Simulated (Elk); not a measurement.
Write the native input for Elk 11.2.3 (patched build) that does the following.

| Quantity | Value |
| --- | --- |
| Task | band structure |
| Functional | LDA |
| Potentials or basis | APW+lo |
| rgkmax | 8 |
| k mesh | 9 × 9 × 9 |
| Occupations | fermi-dirac, width 0.05 eV |
| Spin | no spin polarisation |
| Band path | G-X-W-K-G-L-U-W-L-K |
| Local orbitals added to the species files | ["S d"] |
| tasks | [0, 21] |
| Muffin-tin radii | Be 1.66, S 2.04 bohr |
| gmaxvr | 14 |
| lmaxapw | 9 |
| lmaxo | 8 |
| nrmtscf | 1.5 |
| nempty | 8 |
| epspot | 1e-06 |
| epsengy | 1e-05 |
| maxscl | 120 |
| tforce | yes |

BeS:

```
S Be
1.0
     0.00000    2.42500    2.42500
     2.42500    0.00000    2.42500
     2.42500    2.42500    0.00000
S Be
1 1
Direct
  0.75000 0.75000 0.75000
  0.00000 0.00000 0.00000
```

The input as run:

elk.in

```
tasks
  0
  21

xctype
  3

rgkmax
  8.0

gmaxvr
  14.0

lmaxapw
  9

lmaxo
  8

nrmtscf
  1.5

nempty
  8

epspot
  1e-06

epsengy
  1e-05

maxscl
  120

stype
  3

swidth
  0.001837466

tforce
  .true.

plot1d
  10 80
  0.0 0.0 0.0
  0.5 0.0 0.5
  0.5 0.25 0.75
  0.375 0.375 0.75
  0.0 0.0 0.0
  0.5 0.5 0.5
  0.625 0.25 0.625
  0.5 0.25 0.75
  0.5 0.5 0.5
  0.375 0.375 0.75

sppath
  './'

avec
  0.00000000000 4.58258585222 4.58258585222
  4.58258585222 0.00000000000 4.58258585222
  4.58258585222 4.58258585222 0.00000000000

atoms
  2
  'S.in'
  1
  0.7500000000 0.7500000000 0.7500000000   0.000 0.000 0.000
  'Be.in'
  1
  0.0000000000 0.0000000000 0.0000000000   0.000 0.000 0.000

ngridk
  9 9 9
```

S.in

```
 'S'                                        : spsymb
 'sulphur'                                  : spname
  -16.0000                                  : spzn
   58450.91931                              : spmass
  0.500000E-06    2.0400    35.5775    400    : rminsp, rmt, rmaxsp, nrmt
   7                                        : nstsp
   1   0   1   2.00000  T                   : nsp, lsp, ksp, occsp, spcore
   2   0   1   2.00000  T
   2   1   1   2.00000  T
   2   1   2   4.00000  T
   3   0   1   2.00000  F
   3   1   1   2.00000  F
   3   1   2   2.00000  F
   1                                        : apword
    0.1500   0  F                           : apwe0, apwdm, apwve
   0                                        : nlx
  4    : nlorb
   0   2                                    : lorbl, lorbord
    0.1500   0  F                           : lorbe0, lorbdm, lorbve
    0.1500   1  F
   1   2                                    : lorbl, lorbord
    0.1500   0  F                           : lorbe0, lorbdm, lorbve
    0.1500   1  F
   0   2                                    : lorbl, lorbord
    0.1500   0  F                           : lorbe0, lorbdm, lorbve
   -0.6346   0  T
   2   2
    0.3000   0  F
    0.3000   1  F
```

Be.in

```
 'Be'                                       : spsymb
 'beryllium'                                : spname
  -4.00000                                  : spzn
   16428.20280                              : spmass
  0.100000E-05    1.6600    40.4673    300    : rminsp, rmt, rmaxsp, nrmt
   2                                        : nstsp
   1   0   1   2.00000  T                   : nsp, lsp, ksp, occsp, spcore
   2   0   1   2.00000  F
   1                                        : apword
    0.1500   0  F                           : apwe0, apwdm, apwve
   0                                        : nlx
   2                                        : nlorb
   0   2                                    : lorbl, lorbord
    0.1500   0  F                           : lorbe0, lorbdm, lorbve
    0.1500   1  F
   1   2                                    : lorbl, lorbord
    0.1500   0  F                           : lorbe0, lorbdm, lorbve
    0.1500   1  F
```

Potentials or basis: APW+lo.

Run with:

```bash
$ OMP_NUM_THREADS=2 elk
```

It gave:

```json
{
 "Band gap on the k mesh": "3.00 eV, indirect (least direct gap 5.52 eV)",
 "Band gap along the path": "2.90 eV, indirect (least direct gap 5.46 eV)"
}
```

Caveat: the mesh misses the band edges, which the band path finds closer together; some core charge leaks from the spheres.

Run time: 22 s on 2 threads of Arm Neoverse V2, with other jobs on the host, peak memory 0.09 GiB.
